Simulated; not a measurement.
Crystal: LaN.

```
CELL_PARAMETERS angstrom
4.45848 0.00000 0.00000
0.00000 4.45848 0.00000
0.00000 0.00000 3.75611
ATOMIC_POSITIONS crystal
La 0.00000 0.50000 0.73851
La 0.50000 0.00000 0.26149
N 0.00000 0.00000 0.00000
N 0.50000 0.50000 0.00000
```

The cell comes from a database or a generator and needn't be the stable form of this composition.

Base run:

* Program: an electronic-structure code
* Functional: PBEsol
* Potentials or basis: built-in PAW
* Cutoff: 420 eV
* Density cutoff: 1680 eV
* k mesh: 6 × 6 × 7
* Occupations: fermi-dirac, width 0.05 eV
* Spin: no spin polarisation
* Hubbard terms: La f U = 2 eV

Its results: band gap on the k mesh 1.49 eV, indirect (least direct gap 1.74 eV); pressure -3.0 GPa; largest force 0.132 eV/Å.

Task: The run is repeated on the same cell with these changes: hubbard terms from La f U = 2 eV to La f U = 5 eV. What comes out?

Result: Band gap on the k mesh 1.34 eV, indirect (least direct gap 1.57 eV); pressure -1.4 GPa; largest force 0.077 eV/Å.

Caveats: the magnetic or orbital state may not be the lowest; odd divisions of the mesh miss points on the zone boundary, where band edges often lie, so the gap on the mesh can be too wide; spin-orbit coupling is left out, which moves the levels of the heavy elements; the PAW data sets come from PBE, with cores solved anew for the run's functional, which leaves a small shift of forces and pressure; the density of states is complete only up to the lowest level of the last band computed.

A k mesh can miss the band edges.

Not every run made on this cell is shown here.

Of two timed runs behind this (inputs of 4 atoms), the shorter took 24 s of wall time and the longer 34 s, on one thread of Intel Xeon at 2.3 GHz. Launch command: `dft run input.yaml --threads 1 --pin off --max-ram 3584MiB --backend cpu --events-out ev --progress --plain --runs-dir out`. The hosts were shared with other jobs. The program was a development build.
